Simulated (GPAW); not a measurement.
# InP (F-43m) in GPAW: notebook

One crystal, InP, is run at these levels: revPBE+D3(BJ), revPBE+D4, BLYP+D3(BJ); tasks: relaxation of cell and atoms.

Program: GPAW 26.7.0. These are calculated values, not measurements. Logs are shortened: lines on timing, memory, paths and dates and some standing lists are left out, and cuts for length are marked. The log counts tension as positive stress, the text compression.

**1. Starting point**

It takes space group F-43m (No. 216, cubic). The conventional cell has a = 5.861 Å, b = 5.861 Å, c = 5.861 Å, α = 90.00°, β = 90.00°, γ = 90.00°. Around In (site symmetry -43m) lie 4 P at 2.54 Å. P (site symmetry -43m) has 4 In at 2.54 Å as nearest neighbours.

**2. Relaxation of cell and atoms, revPBE+D3(BJ), target pressure -2 GPa, at which the enthalpy is minimised**

Input file run.py:

```python
from ase.calculators.mixing import SumCalculator
from ase.filters import FrechetCellFilter
from ase.io import read, write
from ase.optimize import FIRE
from ase.units import GPa
from dftd3.ase import DFTD3
from gpaw import GPAW, PW

atoms = read('InP.xyz')

calc = GPAW(mode=PW(600),
            xc='revPBE',
            kpts={'size': (8, 8, 8), 'gamma': True},
            occupations={'name': 'fermi-dirac', 'width': 0.05},
            nbands=18,
            convergence={'density': 1e-05, 'forces': 0.0001},
            maxiter=150,
            txt='gpaw.txt')
atoms.calc = SumCalculator([calc, DFTD3(method='revpbe', damping='d3bj')])
opt = FIRE(FrechetCellFilter(atoms, scalar_pressure=-2 * GPa), trajectory='relax.traj', logfile='-')
done = opt.run(fmax=0.01, steps=100)
calc.write('gs.gpw')
write('result.traj', atoms)
print('Converged:', done)
print('Cell:', atoms.cell.cellpar().round(4))
print('Volume:', round(atoms.get_volume(), 4))
print(atoms.get_scaled_positions().round(5))
```

Input file InP.xyz:

```xyz
2
Lattice="0.0000000000 2.9305000000 2.9305000000 2.9305000000 0.0000000000 2.9305000000 2.9305000000 2.9305000000 0.0000000000" Properties=species:S:1:pos:R:3 pbc="T T T"
In     0.0000000000      0.0000000000      0.0000000000
P      4.3957500000      4.3957500000      4.3957500000
```

Potentials or basis: the program's PAW data sets (release 1.2.1) made for this functional, pw.

Launch:

```bash
OMP_NUM_THREADS=1 python run.py
```

gpaw.txt:

```text
__  _  _
 | _ |_)|_||  |
 |__||  | ||/\| - 26.7.0

Input parameters:
  mode=PW(ecut=600.0),
  convergence={'density': 1e-05, 'forces': 0.0001},
  kpts=MonkhorstPack(size=(8, 8, 8), gamma=True),
  maxiter=150,
  nbands=18,
  occupations=Occupations(name='fermi-dirac', width=0.05),
  xc=XC(name='revPBE')

Diagonalizing LCAO Hamiltonian
Converting LCAO to pw mode

                     P

       In

Atoms  # Å, Bohr magnetons
|   | symbol |        x |        y |        z |    initial magnetic moments |
|---|--------|----------|----------|----------|-----------------------------|
| 0 |     In | 0.000000 | 0.000000 | 0.000000 | ( 0.0000,  0.0000,  0.0000) |
| 1 |      P | 4.395750 | 4.395750 | 4.395750 | ( 0.0000,  0.0000,  0.0000) |

Unit cell  # Å
| periodic |        x |        y |        z |  lengths |    angles |
|----------|----------|----------|----------|----------|-----------|
|      yes | 0.000000 | 2.930500 | 2.930500 | 4.144353 | 60.000000 |
|      yes | 2.930500 | 0.000000 | 2.930500 | 4.144353 | 60.000000 |
|      yes | 2.930500 | 2.930500 | 0.000000 | 4.144353 | 60.000000 |

Number of symmetries: 24
Symmetry operations  # r_c * U_cc + t_c -> r_c
|    | kind |            matrix            |
|----|------|------------------------------|
|  0 |  E   |  1, 0, 0,  0, 1, 0,  0, 0, 1 |
|  1 |  σ   |  1, 0, 0,  0, 0, 1,  0, 1, 0 |
|  2 |  σ   |  1, 0,-1,  0, 1,-1,  0, 0,-1 |
|  3 |  C3  |  1, 0,-1,  0, 0,-1,  0, 1,-1 |
|  4 |  C3  |  1,-1, 0,  0,-1, 1,  0,-1, 0 |
|  5 |  σ   |  1,-1, 0,  0,-1, 0,  0,-1, 1 |
|  6 |  σ   |  0, 1, 0,  1, 0, 0,  0, 0, 1 |
|  7 |  C3  |  0, 1, 0,  0, 0, 1,  1, 0, 0 |
|  8 |  C2  |  0, 1,-1,  1, 0,-1,  0, 0,-1 |
[... 226 lines left out ...]
       In

Atoms  # Å, Bohr magnetons
|   | symbol |         x |         y |         z |    initial magnetic moments |
|---|--------|-----------|-----------|-----------|-----------------------------|
| 0 |     In | -0.000000 | -0.000000 | -0.000000 | ( 0.0000,  0.0000,  0.0000) |
| 1 |      P |  4.402976 |  4.402976 |  4.402976 | ( 0.0000,  0.0000,  0.0000) |

Unit cell  # Å
| periodic |         x |         y |         z |  lengths |    angles |
|----------|-----------|-----------|-----------|----------|-----------|
|      yes | -0.000000 |  2.935317 |  2.935317 | 4.151166 | 60.000000 |
|      yes |  2.935317 | -0.000000 |  2.935317 | 4.151166 | 60.000000 |
|      yes |  2.935317 |  2.935317 | -0.000000 | 4.151166 | 60.000000 |
[... 220 lines left out ...]
Stress tensor  # eV/Ang^3
|         x |         y |         z |
|-----------|-----------|-----------|
| -0.025138 | -0.000000 | -0.000000 |
| -0.000000 | -0.025138 |  0.000000 |
| -0.000000 |  0.000000 | -0.025138 |

Forces  # eV/Ang
|       x |        y |        z |
|---------|----------|----------|
| 0.00000 | -0.00000 | -0.00000 |  # In   0
| 0.00000 | -0.00000 |  0.00000 |  # P    1

Interpolating wave functions to new cell

                     P
[... 236 lines left out ...]
Stress tensor  # eV/Ang^3
|         x |         y |         z |
|-----------|-----------|-----------|
| -0.020965 | -0.000000 |  0.000000 |
| -0.000000 | -0.020965 |  0.000000 |
|  0.000000 |  0.000000 | -0.020965 |

Forces  # eV/Ang
|       x |        y |       z |
|---------|----------|---------|
| 0.00000 | -0.00000 | 0.00000 |  # In   0
| 0.00000 | -0.00000 | 0.00000 |  # P    1

Interpolating wave functions to new cell

                     P
[... 682 lines left out ...]
SCF iterations
|iter     | |      energy | eigst |  dens |force |
|---------|-|-------------|-------|-------|------|
|iter:   1| |   -8.060289 | -5.64 |       |      |
|iter:   2| |   -8.060289 | -7.95c| -3.87 |      |
|iter:   3| |   -8.060295c| -7.45c| -3.90 |      |
|iter:   4| |   -8.060296c| -7.60c| -4.48 |      |
|iter:   5| |   -8.060296c| -7.91c| -4.84 |      |
|iter:   6| |   -8.060296c| -8.48c| -6.12c|      |
|iter:   7| |   -8.060296c| -9.19c| -6.35c|-16.27c|
[... 796 lines left out ...]
Stress tensor  # eV/Ang^3
|         x |         y |         z |
|-----------|-----------|-----------|
| -0.011120 | -0.000000 |  0.000000 |
| -0.000000 | -0.011120 |  0.000000 |
|  0.000000 |  0.000000 | -0.011120 |

Forces  # eV/Ang
|       x |        y |       z |
|---------|----------|---------|
| 0.00000 | -0.00000 | 0.00000 |  # In   0
| 0.00000 | -0.00000 | 0.00000 |  # P    1

Interpolating wave functions to new cell

                     P
[... 251 lines left out ...]
       In

Atoms  # Å, Bohr magnetons
|   | symbol |        x |         y |        z |    initial magnetic moments |
|---|--------|----------|-----------|----------|-----------------------------|
| 0 |     In | 0.000000 | -0.000000 | 0.000000 | ( 0.0000,  0.0000,  0.0000) |
| 1 |      P | 4.447788 |  4.447788 | 4.447788 | ( 0.0000,  0.0000,  0.0000) |

Unit cell  # Å
| periodic |         x |        y |         z |  lengths |    angles |
|----------|-----------|----------|-----------|----------|-----------|
|      yes | -0.000000 | 2.965192 |  2.965192 | 4.193415 | 60.000000 |
|      yes |  2.965192 | 0.000000 |  2.965192 | 4.193415 | 60.000000 |
|      yes |  2.965192 | 2.965192 | -0.000000 | 4.193415 | 60.000000 |
[... 236 lines left out ...]
       In

Atoms  # Å, Bohr magnetons
|   | symbol |        x |         y |        z |    initial magnetic moments |
|---|--------|----------|-----------|----------|-----------------------------|
| 0 |     In | 0.000000 | -0.000000 | 0.000000 | ( 0.0000,  0.0000,  0.0000) |
| 1 |      P | 4.446309 |  4.446309 | 4.446309 | ( 0.0000,  0.0000,  0.0000) |

Unit cell  # Å
| periodic |         x |        y |         z |  lengths |    angles |
|----------|-----------|----------|-----------|----------|-----------|
|      yes | -0.000000 | 2.964206 |  2.964206 | 4.192021 | 60.000000 |
|      yes |  2.964206 | 0.000000 |  2.964206 | 4.192021 | 60.000000 |
|      yes |  2.964206 | 2.964206 | -0.000000 | 4.192021 | 60.000000 |
[... 226 lines left out ...]
Forces  # eV/Ang
|        x |        y |       z |
|----------|----------|---------|
| -0.00000 | -0.00000 | 0.00000 |  # In   0
|  0.00000 |  0.00000 | 0.00000 |  # P    1

# Writing to gs.gpw (mode='')
```

stdout:

```text
Step          Energy          fmax
FIRE:    0       -9.827984        0.328511
FIRE:    1       -9.831052        0.278078
FIRE:    2       -9.835406        0.186702
FIRE:    3       -9.838614        0.070693
FIRE:    4       -9.839037        0.051080
FIRE:    5       -9.839045        0.049381
FIRE:    6       -9.839081        0.045860
FIRE:    7       -9.839113        0.040823
FIRE:    8       -9.839164        0.034296
FIRE:    9       -9.839203        0.026592
FIRE:   10       -9.839213        0.018020
FIRE:   11       -9.839237        0.008656
Converged: True
Cell: [ 4.192  4.192  4.192 60.    60.    60.   ]
Volume: 52.0901
[[0.   0.   0.  ]
 [0.75 0.75 0.75]]
```

Wall time 2.4 min (1 thread of Arm Neoverse V1, shared host); peak memory 0.31 GiB.

Results:

* Free energy: -9.1890 eV
* Relaxed volume: 26.05 Å³/atom
* Relaxed cell: a = 4.192 Å, b = 4.192 Å, c = 4.192 Å, α = 60.00°, β = 60.00°, γ = 60.00°
* Space group after relaxing (to 0.05 Å): F-43m (No. 216)
* Energy change on relaxing (the enthalpy is what falls): +5.3 meV/atom
* Ionic steps: 12
* Pressure after relaxing: -2.1 GPa
* Band gap on the k mesh: 0.62 eV, direct
* Dispersion energy per atom: -0.566 eV

Step by step:
| step | energy change (eV) | largest force (eV/Å) | pressure (GPa) | volume (Å³) |
| --- | --- | --- | --- | --- |
| 1 | 0.0000 | 0.0000 | 0.09 | 50.33 |
| 2 | 0.0000 | 0.0000 | -0.24 | 50.58 |
| 3 | 0.0015 | 0.0000 | -0.83 | 51.04 |
| 4 | 0.0059 | 0.0000 | -1.56 | 51.66 |
| 5 | 0.0139 | 0.0000 | -2.31 | 52.33 |
| 6 | 0.0137 | 0.0000 | -2.30 | 52.32 |
| 7 | 0.0134 | 0.0000 | -2.28 | 52.30 |
| 8 | 0.0131 | 0.0000 | -2.25 | 52.27 |
| 9 | 0.0125 | 0.0000 | -2.21 | 52.23 |
| 10 | 0.0120 | 0.0000 | -2.16 | 52.19 |
| 11 | 0.0114 | 0.0000 | -2.11 | 52.14 |
| 12 | 0.0107 | 0.0000 | -2.05 | 52.09 |

Final structure:
```
In P
1.0
     0.00000    2.96421    2.96421
     2.96421    0.00000    2.96421
     2.96421    2.96421    0.00000
In P
1 1
Direct
  0.00000 0.00000 0.00000
  0.75000 0.75000 0.75000
```

Caveat: the real-space grid changes only in steps as the cell moves; spin-orbit coupling is left out, which moves the levels of the heavy elements. As with any semilocal functional, this revPBE gap is likely too small.

**3. Relaxation of cell and atoms, revPBE+D4**

run.py: that of step 2 with these lines changed.

```diff
@@ -4,4 +4,3 @@
 from ase.optimize import FIRE
-from ase.units import GPa
-from dftd3.ase import DFTD3
+from dftd4.ase import DFTD4
 from gpaw import GPAW, PW
@@ -18,5 +17,5 @@
             txt='gpaw.txt')
-atoms.calc = SumCalculator([calc, DFTD3(method='revpbe', damping='d3bj')])
-opt = FIRE(FrechetCellFilter(atoms, scalar_pressure=-2 * GPa), trajectory='relax.traj', logfile='-')
-done = opt.run(fmax=0.01, steps=100)
+atoms.calc = SumCalculator([calc, DFTD4(method='revpbe')])
+opt = FIRE(FrechetCellFilter(atoms), trajectory='relax.traj', logfile='-')
+done = opt.run(fmax=0.01, steps=60)
 calc.write('gs.gpw')
```

InP.xyz is that of step 2.

Potentials or basis: the program's PAW data sets (release 1.2.1) made for this functional, pw.

Launch:

```bash
OMP_NUM_THREADS=1 python run.py
```

It took 3.8 min on 1 thread of Arm Neoverse V1, shared host; peak memory 0.41 GiB.

The run converged. Its results:

```
Free energy                            : -9.0981 eV
Relaxed volume                         : 25.36 Å³/atom
Relaxed cell                           : a = 4.155 Å, b = 4.155 Å, c = 4.155 Å, α = 60.00°, β = 60.00°, γ = 60.00°
Space group after relaxing (to 0.05 Å) : F-43m (No. 216)
Energy gained by relaxing              : 0.3 meV/atom
Ionic steps                            : 10
Pressure after relaxing                : -0.1 GPa
Band gap on the k mesh                 : 0.77 eV, direct
Dispersion energy per atom             : -0.533 eV
```

The path:
```
step  energy change (eV)  largest force (eV/Å)  pressure (GPa)  volume (Å³)
   1              0.0000                0.0000            0.47        50.33
   2             -0.0002                0.0000            0.40        50.39
   3             -0.0004                0.0000            0.26        50.49
   4             -0.0006                0.0000            0.08        50.63
   5             -0.0006                0.0000           -0.11        50.77
   6             -0.0006                0.0000           -0.10        50.77
   7             -0.0006                0.0000           -0.10        50.76
   8             -0.0006                0.0000           -0.08        50.76
   9             -0.0006                0.0000           -0.07        50.74
  10             -0.0006                0.0000           -0.05        50.73
```

Final structure:
```
CELL_PARAMETERS angstrom
0.00000 2.93818 2.93818
2.93818 0.00000 2.93818
2.93818 2.93818 0.00000
ATOMIC_POSITIONS crystal
In 0.00000 0.00000 0.00000
P 0.75000 0.75000 0.75000
```

Levels at points of the mesh, in eV from the valence-band top:
| k point | band 7 | band 8 | band 9 | band 10 | band 11 | band 12 |
| --- | --- | --- | --- | --- | --- | --- |
| (0.00, 0.00, 0.00) | 0.00 | 0.00 | 0.00 | 0.77 | 4.10 | 4.10 |
| (0.50, 0.00, 0.00) | -5.65 | -0.96 | -0.96 | 1.56 | 4.83 | 4.83 |
| (0.50, 0.50, 0.00) | -5.68 | -2.30 | -2.30 | 1.86 | 2.34 | 9.28 |
| (0.50, 0.50, 0.50) | -5.65 | -0.96 | -0.96 | 1.56 | 4.83 | 4.83 |

Caveat: the real-space grid changes only in steps as the cell moves; spin-orbit coupling is left out, which moves the levels of the heavy elements.

[end of part 1 of 2]
